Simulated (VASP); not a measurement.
# HgS (F-43m) in VASP: notebook

The runs below take HgS through relaxation of cell and atoms, single point, with HSE06, LDA.

Program: VASP 6.6.1. These are calculated values, not measurements. Logs are shortened: lines on timing, memory, paths and dates and some standing lists are left out, and cuts for length are marked.

## 1. Starting point

The structure is cubic, space group F-43m (No. 216). Conventional cell: a = 5.852 Å, b = 5.852 Å, c = 5.852 Å, α = 90.00°, β = 90.00°, γ = 90.00°. Hg (site symmetry -43m) is surrounded by 4 S at 2.53 Å. S (site symmetry -43m) has 4 Hg at 2.53 Å as nearest neighbours.

Measurements of this composition are mostly on another form, of space group No. 152.

## 2. Relaxation of cell and atoms, HSE06

The input, POSCAR:

```
HgS
1.0
    0.0000000000      2.9258500000      2.9258500000
    2.9258500000      0.0000000000      2.9258500000
    2.9258500000      2.9258500000      0.0000000000
Hg S
1 1
Direct
    0.0000000000      0.0000000000      0.0000000000
    0.7500000000      0.7500000000      0.7500000000
```

The input, INCAR.step1:

```
PREC = Accurate
ENCUT = 600
EDIFF = 1E-5
ISMEAR = -1
SIGMA = 0.05
LREAL = F
LASPH = T
NELM = 100
ALGO = Normal
LWAVE = T
LCHARG = F
GGA = PE
```

The input, INCAR.step2:

```
PREC = Accurate
ENCUT = 600
EDIFF = 1E-6
ISMEAR = -1
SIGMA = 0.05
LREAL = F
LASPH = T
NELM = 100
ALGO = Normal
ISIF = 3
LWAVE = F
LCHARG = F
GGA = PE
LHFCALC = T
HFSCREEN = 0.2
PRECFOCK = Fast
IBRION = 2
NSW = 40
EDIFFG = -0.01
ISTART = 1
```

The input, KPOINTS:

```
Automatic mesh
0
Gamma
  4 4 4
```

Potentials or basis: VASP PAW PBE potentials, release 64 (Hg, S).

Command:

```
$ cat potpaw_PBE.64/Hg/POTCAR potpaw_PBE.64/S/POTCAR > POTCAR
$ cp INCAR.step1 INCAR
$ mpirun -np 1 vasp_std > vasp.out
$ cp INCAR.step2 INCAR
$ mpirun -np 1 vasp_std > vasp.out
```

OUTCAR:

```text
PREC = Accurate
   ENCUT = 600
   EDIFF = 1E-6
   ISMEAR = -1
   LREAL = F
   LASPH = T
   NELM = 100
   ISIF = 3
   GGA = PE
   LHFCALC = T
   HFSCREEN = 0.2
   PRECFOCK = Fast
   IBRION = 2
   NSW = 40
   EDIFFG = -0.01
   ISTART = 1

 ion  position               nearest neighbor table
   1  0.000  0.000  0.000-   2 2.53   2 2.53   2 2.53   2 2.53
   2  0.750  0.750  0.750-   1 2.53   1 2.53   1 2.53   1 2.53

  LATTYP: Found a face centered cubic cell.
 ALAT       =     5.8517000000

  Lattice vectors:

 A1 = (   0.0000000000,   2.9258500000,   2.9258500000)
 A2 = (   2.9258500000,   0.0000000000,   2.9258500000)
 A3 = (   2.9258500000,   2.9258500000,   0.0000000000)

Analysis of symmetry for initial positions (statically):
=====================================================================
 Subroutine PRICEL returns:
 Original cell was already a primitive cell.

 Routine SETGRP: Setting up the symmetry group for a
 face centered cubic supercell.

 Subroutine GETGRP returns: Found 24 space group operations
 (whereof 24 operations were pure point group operations)
 out of a pool of 48 trial point group operations.

The static configuration has the point symmetry T_d .

Analysis of symmetry for dynamics (positions and initial velocities):
=====================================================================
 Subroutine PRICEL returns:
 Original cell was already a primitive cell.

 Routine SETGRP: Setting up the symmetry group for a
 face centered cubic supercell.

 Subroutine GETGRP returns: Found 24 space group operations
 (whereof 24 operations were pure point group operations)
 out of a pool of 48 trial point group operations.

The dynamic configuration has the point symmetry T_d .

 Subroutine INISYM returns: Found 24 space group operations
 (whereof 24 operations are pure point group operations),
 and found     1 'primitive' translations

----------------------------------------------------------------------------------------

                                     Primitive cell

  volume of cell :      50.0941

  direct lattice vectors                    reciprocal lattice vectors
     0.000000000  2.925850000  2.925850000    -0.170890510  0.170890510  0.170890510
     2.925850000  0.000000000  2.925850000     0.170890510 -0.170890510  0.170890510
     2.925850000  2.925850000  0.000000000     0.170890510  0.170890510 -0.170890510

  length of vectors
     4.137776751  4.137776751  4.137776751     0.295991047  0.295991047  0.295991047

  position of ions in fractional coordinates (direct lattice)
     0.000000000  0.000000000  0.000000000
     0.750000000  0.750000000  0.750000000

  ion indices of the primitive-cell ions
   primitive index   ion index
                 1           1
                 2           2

----------------------------------------------------------------------------------------

 KPOINTS: Automatic mesh

Automatic generation of k-mesh.
 Grid dimensions read from file:
 generate k-points for:    4    4    4

 Generating k-lattice:

  Cartesian coordinates                     Fractional coordinates (reciprocal lattice)
    -0.042722628  0.042722628  0.042722628     0.250000000  0.000000000  0.000000000
     0.042722628 -0.042722628  0.042722628     0.000000000  0.250000000  0.000000000
     0.042722628  0.042722628 -0.042722628     0.000000000  0.000000000  0.250000000

  Length of vectors
     0.073997762  0.073997762  0.073997762

  Shift w.r.t. Gamma in fractional coordinates (k-lattice)
     0.000000000  0.000000000  0.000000000

 Subroutine IBZKPT returns following result:
 ===========================================

 Found      8 irreducible k-points:

 Following reciprocal coordinates:
            Coordinates               Weight
  0.000000  0.000000  0.000000      1.000000
  0.250000  0.000000  0.000000      8.000000
  0.500000  0.000000  0.000000      4.000000
  0.250000  0.250000  0.000000      6.000000
  0.500000  0.250000  0.000000     24.000000
 -0.250000  0.250000  0.000000     12.000000
  0.500000  0.500000  0.000000      3.000000
 -0.250000  0.500000  0.250000      6.000000
   k-points           NKPTS =      8   k-points in BZ     NKDIM =     64   number of bands    NBANDS=     13
   number of dos      NEDOS =    301   number of ions     NIONS =      2
   total plane-waves  NPLWV =  46656
   dimension x,y,z NGX =    36 NGY =   36 NGZ =   36
   dimension x,y,z NGXF=    72 NGYF=   72 NGZF=   72
   ions per type =               1   1
   NGX,Y,Z   is equivalent  to a cutoff of  14.46, 14.46, 14.46 a.u.
   NGXF,Y,Z  is equivalent  to a cutoff of  28.93, 28.93, 28.93 a.u.
 SYSTEM =  unknown system
   PREC   = accura    normal or accurate (medium, high low for compatibility)
   ISTART =      1    job   : 0-new  1-cont  2-samecut
   ICHARG =      0    charge: 1-file 2-atom 10-const
   ISPIN  =      1    spin polarized calculation?
   LNONCOLLINEAR =      F non collinear calculations
   LSORBIT =      F    spin-orbit coupling
   LASPH  =      T    aspherical Exc in radial PAW
   ENCUT  =  600.0 eV  44.10 Ry    6.64 a.u.   8.26  8.26  8.26*2*pi/ulx,y,z
   NELM   =    100;   NELMIN=  2; NELMDL=  0     # of ELM steps
   EDIFF  = 0.1E-05   stopping-criterion for ELM
   LREAL  =      F    real-space projection
   EDIFFG = -.1E-01   stopping-criterion for IOM
   NSW    =     40    number of steps for IOM
   IBRION =      2    ionic relax: 0-MD 1-quasi-New 2-CG
   NFREE  =      1    steps in history (QN), initial steepest desc. (CG)
   ISIF   =      3    stress and relaxation
   ISYM   =      3    0-nonsym 1-usesym 2-fastsym
   POTIM  = 0.5000    time-step for ionic-motion
   TEBEG  =    0.0;   TEEND  =   0.0 temperature during run
   PSTRESS=    0.0 pullay stress
   NELECT =      18.0000    total number of electrons
   NUPDOWN=      -1.0000    fix difference up-down
   EMIN   =  10.00;   EMAX   =-10.00  energy-range for DOS
   EFERMI =   0.00;   METHOD = LEGACY
   ISMEAR =    -1;   SIGMA  =   0.05  broadening in eV -4-tet -1-fermi 0-gaus
   EFERMI_NEDOS =   21; number of points for ismear=-14 and -15
   IALGO  =     38    algorithm
   IMIX   =      1    mixing-type and parameters
     AMIX     =   0.40;   BMIX     =  1.00
     AMIX_MAG =   1.60;   BMIX_MAG =  1.00
  volume/ion in A,a.u.               =      25.05       169.03
  Fermi-wavevector in a.u.,A,eV,Ry     =   1.163868  2.199391 18.430288  1.354588
  Thomas-Fermi vector in A             =   2.300412
   LORBIT       =      0    0 simple, 1 ext, 2 COOP (PROOUT), +10 PAW based schemes
   GGA     = PE    functional components
   LHFCALC =     T    Hartree Fock is set to
   PRECFOCK=fast      Normal, Fast or Accurate (Low or Medium for compatibility)
   ENCUT4O =  -1.0   cutoff for four orbital integrals eV
   NKREDX  =     1    reduce k-point grid by
   NKREDY  =     1    reduce k-point grid by
   NKREDZ  =     1    reduce k-point grid by
   AEXX    =    0.2500 exact exchange contribution
   HFSCREEN=    0.2000 screening length (either q_TF or 0.3 A-1)
   HFSCREENC=   0.2000 screening length for correlation (either q_TF or 0.3 A-1)
   ENCUTFOCK=  -1.0 apply spherical cutoff to Coloumb kernel
   IVDW    =     0    specifies the selected vdW correction
   LEPSILON=     F    determine dielectric tensor
   LRPA    =     F    only Hartree local field effects (RPA)
 conjugate gradient relaxation of ions
 non-spin polarized calculation
  energy-cutoff  :      600.00
  volume of cell :       50.09
 maximum number of plane-waves:      1700
 NGX is ok and might be reduce to    36
  NGX = 18; NGY = 18; NGZ = 18

--------------------------------------- Ionic step        1  -------------------------------------------

 number of electron      18.0000000 magnetization

 Free energy of the ion-electron system (eV)
  ---------------------------------------------------
  ext. energy  EPLUGINS =         0.00000000
  ---------------------------------------------------
  free energy    TOTEN  =        -5.84602551 eV

  energy without entropy =       -5.84576892  energy(sigma->0) =       -5.84589721

------------------------ aborting loop because EDIFF is reached ----------------------------------------

  FORCE on cell =-STRESS in cart. coord.  units (eV):
  Direction    XX          YY          ZZ          XY          YZ          ZX
  --------------------------------------------------------------------------------------
  -------------------------------------------------------------------------------------
  Total        0.8893233      0.8893233      0.8893233      0.0000000     -0.0000000      0.0000000
  in kB       28.4435698     28.4435698     28.4435698      0.0000000     -0.0000000      0.0000000
  external PRESSURE =      28.4435698 kB  Pullay stress =       0.0000000 kB

 VOLUME and BASIS-vectors are now :
 -----------------------------------------------------------------------------
  energy-cutoff  :      600.00
  volume of cell :       50.09
      direct lattice vectors                 reciprocal lattice vectors
     0.000000000  2.925850000  2.925850000    -0.170890510  0.170890510  0.170890510
     2.925850000  0.000000000  2.925850000     0.170890510 -0.170890510  0.170890510
     2.925850000  2.925850000  0.000000000     0.170890510  0.170890510 -0.170890510
[... 37 lines left out ...]
 POSITION                                       TOTAL-FORCE (eV/Angst)
 -----------------------------------------------------------------------------------
      0.00000      0.00000      0.00000         0.000000      0.000000      0.000000
      4.48292      4.48292      4.48292        -0.000000     -0.000000     -0.000000
 -----------------------------------------------------------------------------------
    total drift:                               -0.000003     -0.000080     -0.000010

  FREE ENERGIE OF THE ION-ELECTRON SYSTEM (eV)
  ---------------------------------------------------
  free  energy   TOTEN  =        -5.8612855331 eV

  energy  without entropy=       -5.8606433972  energy(sigma->0) =       -5.86096447

--------------------------------------- Ionic step        3  -------------------------------------------

 number of electron      17.9999999 magnetization

 Free energy of the ion-electron system (eV)
  ---------------------------------------------------
  ext. energy  EPLUGINS =         0.00000000
  ---------------------------------------------------
  free energy    TOTEN  =        -5.86510906 eV

  energy without entropy =       -5.86462995  energy(sigma->0) =       -5.86486951

 E-fermi :   1.3458     XC(G=0):  -7.5251

 val. band max:        1.1167774493   @ k =   0.0000   0.0000   0.0000
 cond. band min:       1.5187517349   @ k =   0.0000   0.0000   0.0000
 fundamental gap:      0.4019742857
 Fermi energy:         1.3457533167

 k-point     1 :       0.0000    0.0000    0.0000
  band No.  band energies     occupation
      1     -13.0778      2.00000
      2      -6.6943      2.00000
      3      -6.6943      2.00000
      4      -6.6943      2.00000
      5      -5.8636      2.00000
      6      -5.8636      2.00000
      7       1.1168      1.97969
      8       1.1168      1.97969
      9       1.1168      1.97969
     10       1.5188      0.06095
     11       8.2594      0.00000
     12       8.2594      0.00000
     13       8.2594      0.00000

 k-point     2 :       0.2500    0.0000    0.0000
  band No.  band energies     occupation
      1     -12.8152      2.00000
      2      -6.5817      2.00000
      3      -6.5817      2.00000
      4      -6.4564      2.00000
      5      -5.8581      2.00000
      6      -5.8581      2.00000
      7      -1.9157      2.00000
      8       0.6130      2.00000
      9       0.6130      2.00000
     10       3.4248      0.00000
     11       7.7941      0.00000
[... 118 lines left out ...]
 POSITION                                       TOTAL-FORCE (eV/Angst)
 -----------------------------------------------------------------------------------
      0.00000      0.00000      0.00000        -0.000000     -0.000000     -0.000000
      4.45307      4.45307      4.45307         0.000000      0.000000      0.000000
 -----------------------------------------------------------------------------------
    total drift:                               -0.000015     -0.000080     -0.000018

  FREE ENERGIE OF THE ION-ELECTRON SYSTEM (eV)
  ---------------------------------------------------
  free  energy   TOTEN  =        -5.8651090631 eV

  energy  without entropy=       -5.8646299488  energy(sigma->0) =       -5.86486951

 reached required accuracy - stopping structural energy minimisation
```

Run time: 4.6 min. Hardware: 1 thread of AMD EPYC 9R45 (Zen 5), shared host; peak memory 0.29 GiB.

Results:

* Free energy: -5.8651 eV
* Relaxed volume: 26.16 Å³/atom
* Relaxed cell: a = 4.198 Å, b = 4.198 Å, c = 4.198 Å, α = 60.00°, β = 60.00°, γ = 60.00°
* Space group after relaxing (to 0.05 Å): F-43m (No. 216)
* Energy gained by relaxing: 9.5 meV/atom
* Ionic steps: 3
* Pressure after relaxing: 0.0 GPa
* Band gap on the k mesh: 0.40 eV, direct

The path:
```
step  energy change (eV)  largest force (eV/Å)  pressure (GPa)  volume (Å³)
   1              0.0000                0.0000            2.84        50.09
   2             -0.0153                0.0000           -1.12        53.39
   3             -0.0191                0.0000            0.00        52.33
```

Final structure:
```
Hg S
1.0
     0.00000    2.96871    2.96871
     2.96871    0.00000    2.96871
     2.96871    2.96871    0.00000
Hg S
1 1
Direct
  0.00000 0.00000 0.00000
  0.75000 0.75000 0.75000
```

Caveat: the k mesh is coarse (spacing up to 0.46 Å⁻¹), so the values aren't converged, least of all with exact exchange; the PAW data sets were made with another functional, which shifts forces and pressure a little; spin-orbit coupling is left out, which moves the levels of the heavy elements.

## 3. Single point, HSE06, spin-orbit coupling, no magnetisation

POSCAR is that of step 2.

The input, INCAR.step1:

```
SYSTEM = HgS
  PREC = Accurate
  ENCUT = 520
  EDIFF = 1E-5
  ISMEAR = -1
  SIGMA = 0.05
  LREAL = .False.
  LASPH = .True.
  NELM = 80
  ALGO = Normal
  ISIF = 2
  LWAVE = .True.
  LCHARG = .False.
  MAGMOM = 0 0 0 0 0 0
  LORBIT = 11
  LSORBIT = .True.
  GGA_COMPAT = .False.
  NBANDS = 30
  GGA = PE
```

The input, INCAR.step2:

```
SYSTEM = HgS
  PREC = Accurate
  ENCUT = 520
  EDIFF = 1E-7
  ISMEAR = -1
  SIGMA = 0.05
  LREAL = .False.
  LASPH = .True.
  NELM = 80
  ALGO = Normal
  ISIF = 2
  LWAVE = .False.
  LCHARG = .False.
  MAGMOM = 0 0 0 0 0 0
  LORBIT = 11
  LSORBIT = .True.
  GGA_COMPAT = .False.
  GGA = PE
  LHFCALC = .True.
  HFSCREEN = 0.2
  PRECFOCK = Fast
  NBANDS = 30
  ISTART = 1
```

The input, KPOINTS:

```
Automatic mesh
0
Gamma
  4 4 4
  0 0 0
```

Potentials or basis: VASP PAW PBE potentials, release 64 (Hg, S).

Command:

```
$ cat potpaw_PBE.64/Hg/POTCAR potpaw_PBE.64/S/POTCAR > POTCAR
$ cp INCAR.step1 INCAR
$ mpirun -np 1 vasp_ncl > vasp.out
$ cp INCAR.step2 INCAR
$ mpirun -np 1 vasp_ncl > vasp.out
```

Run time: 8.9 min. Hardware: 1 thread of AMD EPYC 9R45 (Zen 5), shared host; peak memory 0.38 GiB.

Results (log left out):

```
Free energy                                           : -6.1182 eV
Pressure                                              : 2.3 GPa
Valence electrons inside the program's atomic spheres : Hg 10.51; S 3.69
```

Caveat: the k mesh is coarse (spacing up to 0.46 Å⁻¹), so the values aren't converged, least of all with exact exchange; the PAW data sets were made with another functional, which shifts forces and pressure a little.

## 4. Single point, LDA

The input, INCAR:

```
SYSTEM = HgS
ALGO = Fast ; EDIFF = 1E-6
ENCUT = 520 ; ISIF = 2
ISMEAR = 0 ; LASPH = .True.
LCHARG = .False. ; LREAL = .False.
LWAVE = .False. ; NELM = 100
PREC = Accurate ; SIGMA = 0.02
```

The input, KPOINTS:

```
k-points
0
Gamma
  8 8 8
  0 0 0
```

Edit POSCAR of step 3 so:

```diff
@@ -7,4 +7,4 @@
 1 1
-Direct
+Cartesian
     0.0000000000      0.0000000000      0.0000000000
-    0.7500000000      0.7500000000      0.7500000000
+    4.3887750000      4.3887750000      4.3887750000
```

Potentials or basis: VASP PAW LDA potentials, release 54 (Hg, S).

Command:

```
$ cat potpaw_LDA.54/Hg/POTCAR potpaw_LDA.54/S/POTCAR > POTCAR
$ mpirun -np 1 vasp_std > vasp.out
```

It took 5.9 s on 1 thread of Intel Xeon 6975P-C (Granite Rapids), shared host; peak memory 0.16 GiB.

The run converged. Its results:

| Item | Value |
| --- | --- |
| Free energy | -5.9758 eV |
| Pressure | -0.7 GPa |
| Band gap on the k mesh | none (metal or under the smearing width) |

Levels at points of the mesh, in eV from the Fermi level:
```tsv
k point	band 7	band 8	band 9	band 10	band 11	band 12
(0.00, 0.00, 0.00)	-0.63	-0.01	-0.01	-0.01	5.87	5.87
(0.50, 0.00, 0.00)	-5.63	-1.00	-1.00	1.44	6.62	6.62
(0.50, 0.50, 0.00)	-4.95	-2.38	-2.38	3.11	3.19	8.26
```

Spin-orbit coupling is left out, which matters for the levels of Hg.

## 5. The reference run

An earlier run on the cell as given: functional PBEsol; potentials or basis VASP PAW PBE potentials, release 64 (Hg, S); cutoff 520 eV; k mesh 8 × 8 × 8; occupations fermi-dirac, width 0.05 eV; no spin polarisation.

* Pressure: 1.2 GPa
* Band gap on the k mesh: none (metal or under the smearing width)

## 6. The runs side by side

```csv
task,level,potentials or basis,spin,cell,k mesh,cutoff (eV),smearing,grid for exact exchange (PRECFOCK),screening parameter,ladder,mesh quality,gap on the mesh (eV),pressure (GPa)
relaxation of cell and atoms,HSE06,"VASP PAW PBE potentials, release 64 (Hg, S)",off,relaxed,4 × 4 × 4,600,fermi-dirac 0.05 eV,Fast,0.2 1/A,-,coarse,0.40,0.0
single point,HSE06,"VASP PAW PBE potentials, release 64 (Hg, S)","SOC, no magnetisation",as given,4 × 4 × 4,520,fermi-dirac 0.05 eV,Fast,0.2 1/A,-,coarse,-,2.3
single point,LDA,"VASP PAW LDA potentials, release 54 (Hg, S)",off,as given,8 × 8 × 8,520,gaussian 0.02 eV,-,-,-,not flagged,none,-0.7
single point,PBEsol,"VASP PAW PBE potentials, release 64 (Hg, S)",off,as given,8 × 8 × 8,520,fermi-dirac 0.05 eV,-,-,free,not flagged,none,1.2
```

Caveats: some runs use coarse meshes; the PAW data sets were made with another functional, which shifts forces and pressure a little (some runs); spin-orbit coupling is left out, which moves the levels of the heavy elements (some runs).

Total energies depend on the potentials used, so only differences within one code and one set of settings carry meaning.
